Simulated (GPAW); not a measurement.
# Ni3Pt (Pm-3m) in GPAW: notebook

One crystal, Ni3Pt, is run at these levels: PBEsol, PBEsol+D3; tasks: relaxation of cell and atoms.

Program: GPAW 26.7.0. These are calculated values, not measurements. Logs are shortened: lines on timing, memory, paths and dates and some standing lists are left out, and cuts for length are marked. The log counts tension as positive stress, the text compression.

## 1. The structure

The structure is cubic, space group Pm-3m (No. 221). Conventional cell: a = 3.625 Å, b = 3.625 Å, c = 3.625 Å, α = 90.00°, β = 90.00°, γ = 90.00°. Pt (site symmetry m-3m) has 12 Ni at 2.56 Å as nearest neighbours. Ni (site symmetry 4/mmm) is surrounded by 4 Pt at 2.56 Å and 8 Ni at 2.56 Å.

The cell comes from a database or a generator and needn't be the stable form of this composition.

## 2. Relaxation of cell and atoms, PBEsol, collinear spin, ferromagnetic start

run.py reads:

```python
from ase import Atoms
from ase.filters import FrechetCellFilter
from ase.io import write
from ase.optimize import BFGS
from gpaw import GPAW, PW, setup_paths

setup_paths.insert(0, '.')

atoms = Atoms(['Pt', 'Ni', 'Ni', 'Ni'],
              cell=[[3.62456679, 0.0, 0.0],
                    [0.0, 3.62456679, 0.0],
                    [0.0, 0.0, 3.62456679]],
              scaled_positions=[[0.0, 0.0, 0.0],
                                [0.5, 0.5, 0.0],
                                [0.0, 0.5, 0.5],
                                [0.5, 0.0, 0.5]],
              pbc=True)
atoms.set_initial_magnetic_moments([0.0, 1.0, 1.0, 1.0])

calc = GPAW(mode=PW(600),
            xc='PBEsol',
            kpts={'size': (5, 5, 5), 'gamma': True},
            occupations={'name': 'fermi-dirac', 'width': 0.05},
            nbands=54,
            convergence={'density': 1e-05, 'forces': 0.0001},
            maxiter=150,
            txt='gpaw.txt')
atoms.calc = calc
opt = BFGS(FrechetCellFilter(atoms), trajectory='relax.traj', logfile='-')
done = opt.run(fmax=0.02, steps=60)
calc.write('gs.gpw')
write('result.traj', atoms)
print('Converged:', done)
print('Cell:', atoms.cell.cellpar().round(4))
print('Volume:', round(atoms.get_volume(), 4))
print(atoms.get_scaled_positions().round(5))
```

Potentials or basis: PAW data sets generated in the run's folder for this functional, pw.

On the command line:

```sh
$ gpaw-setup -f PBEsol Ni Pt
$ OMP_NUM_THREADS=1 python run.py
```

gpaw.txt:

```text
__  _  _
 | _ |_)|_||  |
 |__||  | ||/\| - 26.7.0

Input parameters:
  mode=PW(ecut=600.0),
  convergence={'density': 1e-05, 'forces': 0.0001},
  kpts=MonkhorstPack(size=(5, 5, 5), gamma=True),
  maxiter=150,
  nbands=54,
  occupations=Occupations(name='fermi-dirac', width=0.05),
  xc=XC(name='PBEsol')

Diagonalizing LCAO Hamiltonian
Converting LCAO to pw mode
   .--------.
  /|        |
 * |        |
 |Ni        |
 | .-Ni-----.
 |/    Ni  /
 Pt-------*

Atoms  # Å, Bohr magnetons
|   | symbol |        x |        y |        z |    initial magnetic moments |
|---|--------|----------|----------|----------|-----------------------------|
| 0 |     Pt | 0.000000 | 0.000000 | 0.000000 | ( 0.0000,  0.0000,  0.0000) |
| 1 |     Ni | 1.812283 | 1.812283 | 0.000000 | ( 0.0000,  0.0000,  1.0000) |
| 2 |     Ni | 0.000000 | 1.812283 | 1.812283 | ( 0.0000,  0.0000,  1.0000) |
| 3 |     Ni | 1.812283 | 0.000000 | 1.812283 | ( 0.0000,  0.0000,  1.0000) |

Unit cell  # Å
| periodic |        x |        y |        z |  lengths |    angles |
|----------|----------|----------|----------|----------|-----------|
|      yes | 3.624567 | 0.000000 | 0.000000 | 3.624567 | 90.000000 |
|      yes | 0.000000 | 3.624567 | 0.000000 | 3.624567 | 90.000000 |
|      yes | 0.000000 | 0.000000 | 3.624567 | 3.624567 | 90.000000 |

Number of symmetries: 48
Symmetry operations  # r_c * U_cc + t_c -> r_c
|    | kind |            matrix            |
|----|------|------------------------------|
|  0 |  E   |  1, 0, 0,  0, 1, 0,  0, 0, 1 |
|  1 |  σ   |  1, 0, 0,  0, 1, 0,  0, 0,-1 |
|  2 |  σ   |  1, 0, 0,  0, 0, 1,  0, 1, 0 |
|  3 |  C4  |  1, 0, 0,  0, 0, 1,  0,-1, 0 |
|  4 |  C4  |  1, 0, 0,  0, 0,-1,  0, 1, 0 |
|  5 |  σ   |  1, 0, 0,  0, 0,-1,  0,-1, 0 |
|  6 |  σ   |  1, 0, 0,  0,-1, 0,  0, 0, 1 |
|  7 |  C2  |  1, 0, 0,  0,-1, 0,  0, 0,-1 |
|  8 |  σ   |  0, 1, 0,  1, 0, 0,  0, 0, 1 |
|  9 |  C2  |  0, 1, 0,  1, 0, 0,  0, 0,-1 |
| 10 |  C3  |  0, 1, 0,  0, 0, 1,  1, 0, 0 |
| 11 |  S6  |  0, 1, 0,  0, 0, 1, -1, 0, 0 |
| 12 |  S6  |  0, 1, 0,  0, 0,-1,  1, 0, 0 |
| 13 |  C3  |  0, 1, 0,  0, 0,-1, -1, 0, 0 |
| 14 |  C4  |  0, 1, 0, -1, 0, 0,  0, 0, 1 |
| 15 |  S4  |  0, 1, 0, -1, 0, 0,  0, 0,-1 |
| 16 |  C3  |  0, 0, 1,  1, 0, 0,  0, 1, 0 |
| 17 |  S6  |  0, 0, 1,  1, 0, 0,  0,-1, 0 |
| 18 |  σ   |  0, 0, 1,  0, 1, 0,  1, 0, 0 |
| 19 |  C4  |  0, 0, 1,  0, 1, 0, -1, 0, 0 |
| 20 |  C2  |  0, 0, 1,  0,-1, 0,  1, 0, 0 |
| 21 |  S4  |  0, 0, 1,  0,-1, 0, -1, 0, 0 |
[... 232 lines left out ...]
Stress tensor  # eV/Ang^3
|        x |        y |        z |
|----------|----------|----------|
| 0.012122 | 0.000000 | 0.000000 |
| 0.000000 | 0.012122 | 0.000000 |
| 0.000000 | 0.000000 | 0.012122 |

Forces  # eV/Ang
|        x |        y |        z |
|----------|----------|----------|
| -0.00000 |  0.00000 |  0.00000 |  # Pt   0
|  0.00000 | -0.00000 | -0.00000 |  # Ni   1
| -0.00000 |  0.00000 |  0.00000 |  # Ni   2
| -0.00000 | -0.00000 |  0.00000 |  # Ni   3

Interpolating wave functions to new cell

        Ni
            Ni
             Ni
       Pt

Atoms  # Å, Bohr magnetons
|   | symbol |         x |         y |         z |    initial magnetic moments |
|---|--------|-----------|-----------|-----------|-----------------------------|
| 0 |     Pt | -0.000000 |  0.000000 |  0.000000 | ( 0.0000,  0.0000,  0.3997) |
| 1 |     Ni |  1.811350 |  1.811350 | -0.000000 | ( 0.0000,  0.0000,  0.8120) |
| 2 |     Ni | -0.000000 |  1.811350 |  1.811350 | ( 0.0000,  0.0000,  0.8120) |
| 3 |     Ni |  1.811350 | -0.000000 |  1.811350 | ( 0.0000,  0.0000,  0.8120) |

Unit cell  # Å
| periodic |         x |         y |        z |  lengths |    angles |
|----------|-----------|-----------|----------|----------|-----------|
|      yes |  3.622699 | -0.000000 | 0.000000 | 3.622699 | 90.000000 |
|      yes | -0.000000 |  3.622699 | 0.000000 | 3.622699 | 90.000000 |
|      yes |  0.000000 |  0.000000 | 3.622699 | 3.622699 | 90.000000 |

Number of symmetries: 48
Symmetry operations  # r_c * U_cc + t_c -> r_c
|    | kind |            matrix            |
|----|------|------------------------------|
|  0 |  E   |  1, 0, 0,  0, 1, 0,  0, 0, 1 |
|  1 |  σ   |  1, 0, 0,  0, 1, 0,  0, 0,-1 |
|  2 |  σ   |  1, 0, 0,  0, 0, 1,  0, 1, 0 |
|  3 |  C4  |  1, 0, 0,  0, 0, 1,  0,-1, 0 |
|  4 |  C4  |  1, 0, 0,  0, 0,-1,  0, 1, 0 |
|  5 |  σ   |  1, 0, 0,  0, 0,-1,  0,-1, 0 |
|  6 |  σ   |  1, 0, 0,  0,-1, 0,  0, 0, 1 |
|  7 |  C2  |  1, 0, 0,  0,-1, 0,  0, 0,-1 |
|  8 |  σ   |  0, 1, 0,  1, 0, 0,  0, 0, 1 |
|  9 |  C2  |  0, 1, 0,  1, 0, 0,  0, 0,-1 |
| 10 |  C3  |  0, 1, 0,  0, 0, 1,  1, 0, 0 |
| 11 |  S6  |  0, 1, 0,  0, 0, 1, -1, 0, 0 |
| 12 |  S6  |  0, 1, 0,  0, 0,-1,  1, 0, 0 |
| 13 |  C3  |  0, 1, 0,  0, 0,-1, -1, 0, 0 |
| 14 |  C4  |  0, 1, 0, -1, 0, 0,  0, 0, 1 |
| 15 |  S4  |  0, 1, 0, -1, 0, 0,  0, 0,-1 |
| 16 |  C3  |  0, 0, 1,  1, 0, 0,  0, 1, 0 |
| 17 |  S6  |  0, 0, 1,  1, 0, 0,  0,-1, 0 |
| 18 |  σ   |  0, 0, 1,  0, 1, 0,  1, 0, 0 |
| 19 |  C4  |  0, 0, 1,  0, 1, 0, -1, 0, 0 |
| 20 |  C2  |  0, 0, 1,  0,-1, 0,  1, 0, 0 |
| 21 |  S4  |  0, 0, 1,  0,-1, 0, -1, 0, 0 |
[... 226 lines left out ...]
No gap
No difference between direct/indirect transitions

Stress tensor  # eV/Ang^3
|        x |        y |        z |
|----------|----------|----------|
| 0.009940 | 0.000000 | 0.000000 |
| 0.000000 | 0.009940 | 0.000000 |
| 0.000000 | 0.000000 | 0.009940 |

Forces  # eV/Ang
|        x |        y |       z |
|----------|----------|---------|
|  0.00000 | -0.00000 | 0.00000 |  # Pt   0
| -0.00000 | -0.00000 | 0.00000 |  # Ni   1
|  0.00000 |  0.00000 | 0.00000 |  # Ni   2
|  0.00000 |  0.00000 | 0.00000 |  # Ni   3

Interpolating wave functions to new cell

        Ni
            Ni
             Ni
       Pt

Atoms  # Å, Bohr magnetons
|   | symbol |         x |         y |         z |    initial magnetic moments |
|---|--------|-----------|-----------|-----------|-----------------------------|
| 0 |     Pt |  0.000000 | -0.000000 | -0.000000 | ( 0.0000,  0.0000,  0.3988) |
| 1 |     Ni |  1.807138 |  1.807138 | -0.000000 | ( 0.0000,  0.0000,  0.8105) |
| 2 |     Ni | -0.000000 |  1.807138 |  1.807138 | ( 0.0000,  0.0000,  0.8105) |
| 3 |     Ni |  1.807138 | -0.000000 |  1.807138 | ( 0.0000,  0.0000,  0.8105) |

Unit cell  # Å
| periodic |         x |         y |        z |  lengths |    angles |
|----------|-----------|-----------|----------|----------|-----------|
|      yes |  3.614276 | -0.000000 | 0.000000 | 3.614276 | 90.000000 |
|      yes | -0.000000 |  3.614276 | 0.000000 | 3.614276 | 90.000000 |
|      yes | -0.000000 |  0.000000 | 3.614276 | 3.614276 | 90.000000 |

Number of symmetries: 48
Symmetry operations  # r_c * U_cc + t_c -> r_c
|    | kind |            matrix            |
|----|------|------------------------------|
|  0 |  E   |  1, 0, 0,  0, 1, 0,  0, 0, 1 |
|  1 |  σ   |  1, 0, 0,  0, 1, 0,  0, 0,-1 |
|  2 |  σ   |  1, 0, 0,  0, 0, 1,  0, 1, 0 |
|  3 |  C4  |  1, 0, 0,  0, 0, 1,  0,-1, 0 |
|  4 |  C4  |  1, 0, 0,  0, 0,-1,  0, 1, 0 |
|  5 |  σ   |  1, 0, 0,  0, 0,-1,  0,-1, 0 |
|  6 |  σ   |  1, 0, 0,  0,-1, 0,  0, 0, 1 |
|  7 |  C2  |  1, 0, 0,  0,-1, 0,  0, 0,-1 |
|  8 |  σ   |  0, 1, 0,  1, 0, 0,  0, 0, 1 |
|  9 |  C2  |  0, 1, 0,  1, 0, 0,  0, 0,-1 |
| 10 |  C3  |  0, 1, 0,  0, 0, 1,  1, 0, 0 |
| 11 |  S6  |  0, 1, 0,  0, 0, 1, -1, 0, 0 |
| 12 |  S6  |  0, 1, 0,  0, 0,-1,  1, 0, 0 |
| 13 |  C3  |  0, 1, 0,  0, 0,-1, -1, 0, 0 |
| 14 |  C4  |  0, 1, 0, -1, 0, 0,  0, 0, 1 |
| 15 |  S4  |  0, 1, 0, -1, 0, 0,  0, 0,-1 |
| 16 |  C3  |  0, 0, 1,  1, 0, 0,  0, 1, 0 |
| 17 |  S6  |  0, 0, 1,  1, 0, 0,  0,-1, 0 |
| 18 |  σ   |  0, 0, 1,  0, 1, 0,  1, 0, 0 |
| 19 |  C4  |  0, 0, 1,  0, 1, 0, -1, 0, 0 |
| 20 |  C2  |  0, 0, 1,  0,-1, 0,  1, 0, 0 |
| 21 |  S4  |  0, 0, 1,  0,-1, 0, -1, 0, 0 |
[... 208 lines left out ...]
|         21 |         7.013 |     1.000 |         7.801 |     1.000 |
|         22 |         8.313 |     1.000 |         9.005 |     1.000 |
|         23 |         8.313 |     1.000 |         9.005 |     1.000 |
|         24 |         8.965 |     1.000 |         9.703 |     0.753 |
|         25 |         9.049 |     1.000 |        10.027 |     0.005 |
|         26 |         9.049 |     1.000 |        10.027 |     0.005 |
[... 8 lines left out ...]
|         35 |        11.743 |     0.000 |        11.763 |     0.000 |
|         36 |        18.097 |     0.000 |        18.445 |     0.000 |
|        ... |               |           |               |           |
|         53 |        34.960 |     0.000 |        34.968 |     0.000 |

No gap
No difference between direct/indirect transitions

Stress tensor  # eV/Ang^3
|         x |         y |         z |
|-----------|-----------|-----------|
| -0.000161 |  0.000000 |  0.000000 |
|  0.000000 | -0.000161 |  0.000000 |
|  0.000000 |  0.000000 | -0.000161 |

Forces  # eV/Ang
|        x |        y |       z |
|----------|----------|---------|
|  0.00000 |  0.00000 | 0.00000 |  # Pt   0
|  0.00000 |  0.00000 | 0.00000 |  # Ni   1
| -0.00000 |  0.00000 | 0.00000 |  # Ni   2
| -0.00000 | -0.00000 | 0.00000 |  # Ni   3

# Writing to gs.gpw (mode='')
```

Run time: 92 s. Hardware: 1 thread of AMD EPYC 7R43 (Zen 3), shared host; peak memory 0.23 GiB.

What came out:

```yaml
Free_energy: -31.3754 eV
Relaxed_volume: 11.80 Å³/atom
Relaxed_cell: a = 3.614 Å, b = 3.614 Å, c = 3.614 Å, α = 90.00°, β = 90.00°, γ = 90.00°
Space_group_after_relaxing_to_0.05_Å: Pm-3m (No. 221)
Energy_gained_by_relaxing: 0.5 meV/atom
Ionic_steps: 3
Pressure_after_relaxing: 0.0 GPa
Band_gap_on_the_k_mesh: none (metal or under the smearing width)
Net_moment: 2.70 μB per cell
Site_moments: Pt +0.39; Ni +0.80 μB
```

The path:
```csv
step,energy change (eV),largest force (eV/Å),pressure (GPa),volume (Å³)
1,0.0000,0.0000,-1.94,47.62
2,-0.0007,0.0000,-1.59,47.54
3,-0.0019,0.0000,0.03,47.21
```

Final structure:
```xyz
4
Lattice="3.6143 0.0000 0.0000 0.0000 3.6143 0.0000 0.0000 0.0000 3.6143" Properties=species:S:1:pos:R:3 pbc="T T T"
Pt    0.0000    0.0000    0.0000
Ni    1.8071    1.8071    0.0000
Ni    0.0000    1.8071    1.8071
Ni    1.8071    0.0000    1.8071
```

Levels at points of the mesh, in eV from the Fermi level:
Spin up:
```csv
k point,band 31,band 32,band 33,band 34,band 35,band 36
"(0.00, 0.00, 0.00)",-0.01,-0.01,-0.01,1.98,1.98,1.98
```
Spin down:
```tsv
k point	band 27	band 28	band 29	band 30	band 31	band 32	band 33	band 34
(0.00, 0.00, 0.00)	0.27	0.27	0.27	0.27	0.79	0.79	0.79	2.00
```

Caveat: each step starts from the last one's moments, so a moment once lost doesn't come back; the stock nickel data set gives pressures a few GPa off other programs; the real-space grid changes only in steps as the cell moves. Spin-orbit coupling is left out, which matters for the levels of Pt.

## 3. Relaxation of cell and atoms, PBEsol+D3, collinear spin, ferromagnetic start

run.py, as its differences from that of step 2:

```diff
@@ -1,2 +1,3 @@
 from ase import Atoms
+from ase.calculators.mixing import SumCalculator
 from ase.filters import FrechetCellFilter
@@ -4,2 +5,3 @@
 from ase.optimize import BFGS
+from dftd3.ase import DFTD3
 from gpaw import GPAW, PW, setup_paths
@@ -27,3 +29,3 @@
             txt='gpaw.txt')
-atoms.calc = calc
+atoms.calc = SumCalculator([calc, DFTD3(method='pbesol', damping='d3zero')])
 opt = BFGS(FrechetCellFilter(atoms), trajectory='relax.traj', logfile='-')
```

Potentials or basis: PAW data sets generated in the run's folder for this functional, pw.

On the command line:

```sh
$ gpaw-setup -f PBEsol Ni Pt
$ OMP_NUM_THREADS=1 python run.py
```

Run time: 2.1 min. Hardware: 1 thread of AMD EPYC 7R43 (Zen 3), shared host; peak memory 0.27 GiB.

Results (log left out):

* Free energy: -33.1348 eV
* Relaxed volume: 11.48 Å³/atom
* Relaxed cell: a = 3.581 Å, b = 3.581 Å, c = 3.581 Å, α = 90.00°, β = 90.00°, γ = 90.00°
* Space group after relaxing (to 0.05 Å): Pm-3m (No. 221)
* Energy gained by relaxing: 10.6 meV/atom
* Ionic steps: 4
* Pressure after relaxing: 0.0 GPa
* Band gap on the k mesh: none (metal or under the smearing width)
* Net moment: 2.58 μB per cell
* Site moments: Pt +0.37; Ni +0.77 μB
* Dispersion energy per atom: -0.447 eV

Step by step:
| step | energy change (eV) | largest force (eV/Å) | pressure (GPa) | volume (Å³) |
| --- | --- | --- | --- | --- |
| 1 | 0.0000 | 0.0000 | -8.04 | 47.62 |
| 2 | -0.0136 | 0.0000 | -6.72 | 47.31 |
| 3 | -0.0422 | 0.0000 | 0.41 | 45.85 |
| 4 | -0.0424 | 0.0000 | -0.02 | 45.93 |

Final structure:
```yaml
crystal:
  lattice:
    - [3.58134, 0.00000, 0.00000]
    - [0.00000, 3.58134, 0.00000]
    - [0.00000, 0.00000, 3.58134]
  atoms:
    - { symbol: Pt, position: [0.00000, 0.00000, 0.00000] }
    - { symbol: Ni, position: [0.50000, 0.50000, 0.00000] }
    - { symbol: Ni, position: [0.00000, 0.50000, 0.50000] }
    - { symbol: Ni, position: [0.50000, 0.00000, 0.50000] }
```

Levels at points of the mesh, in eV from the Fermi level:
Spin up:
| k point | band 31 | band 32 | band 33 | band 34 | band 35 | band 36 |
| --- | --- | --- | --- | --- | --- | --- |
| (0.00, 0.00, 0.00) | 0.05 | 0.05 | 0.05 | 1.98 | 1.98 | 1.98 |
Spin down:
```
           k point  band 26  band 27  band 28  band 29  band 30  band 31  band 32  band 33  band 34  band 35
(0.00, 0.00, 0.00)     0.27     0.27     0.27     0.28     0.28     0.80     0.80     0.80     2.01     2.01
```

Caveat: each step starts from the last one's moments, so a moment once lost doesn't come back; the stock nickel data set gives pressures a few GPa off other programs; the real-space grid changes only in steps as the cell moves; pairwise dispersion overbinds metals, which lowers pressure and volume. The run has no spin-orbit coupling, so splittings on Pt are missing.
